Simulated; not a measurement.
One atom moved over a plane in AuCN

Method: DFT LDA, scalar-relativistic, plane waves, PAW. Settings: plane waves to 420 eV, k-mesh 9×9×6 (Γ-centred), Gaussian smearing 0.05 eV. Spin–orbit coupling is left out, which matters for the heavy elements here. No spin polarisation. Energies are free energies at this smearing, counted from the undisturbed cell; pressure is positive in compression.

Reference structure (as given, not relaxed at this level; it stands at -6.4 GPa, and it needn't be the usual structure):

```yaml
crystal:
  lattice:
    - [3.66158, 0.00000, 0.00000]
    - [-1.83079, 3.17102, 0.00000]
    - [0.00000, 0.00000, 5.11346]
  atoms:
    - { symbol: C, position: [0.00000, 0.00000, 0.39928] }
    - { symbol: Au, position: [0.00000, 0.00000, 0.01914] }
    - { symbol: N, position: [0.00000, 0.00000, 0.62758] }
```

Atom 2 (Au) is moved by p along (1.000, 0.000, 0.000) and q along (0.000, 0.000, 1.000) (Å), all else fixed. Points are written (p, q).

Energy above the undisturbed cell in eV/cell (a dash: not computed):

| p \ q | -0.300 | -0.150 | 0.000 | 0.150 | 0.300 |
| --- | --- | --- | --- | --- | --- |
| -0.300 | 1.44 | 0.54 | 0.27 | 0.53 | 1.55 |
| -0.150 | 1.36 | – | 0.07 | – | 1.54 |
| 0.000 | 1.33 | – | 0.00 | – | 1.54 |
| 0.150 | 1.36 | – | 0.07 | – | 1.54 |
| 0.300 | 1.44 | 0.54 | 0.27 | 0.53 | 1.55 |

Pressure in GPa:

```csv
p \ q,-0.300,-0.150,0.000,0.150,0.300
-0.300,2.0,-5.5,-7.1,-3.4,6.3
-0.150,3.3,–,-6.6,–,7.9
0.000,3.7,–,-6.4,–,8.4
0.150,3.3,–,-6.6,–,7.9
0.300,2.0,-5.5,-7.1,-3.4,6.3
```

Gap on the k-mesh in eV:

| p \ q | -0.300 | -0.150 | 0.000 | 0.150 | 0.300 |
| --- | --- | --- | --- | --- | --- |
| -0.300 | 1.99 | 1.92 | 1.94 | 2.03 | 2.08 |
| -0.150 | 1.99 | – | 1.93 | – | 2.20 |
| 0.000 | 1.98 | – | 1.92 | – | 2.22 |
| 0.150 | 1.99 | – | 1.93 | – | 2.20 |
| 0.300 | 1.99 | 1.92 | 1.94 | 2.03 | 2.08 |

Run times: 11 of the runs behind this (LDA single point; inputs of 3 atoms) needed 4.1 to 12 s of wall time each (median 11 s), on one thread (processor not recorded). The program was a development build.
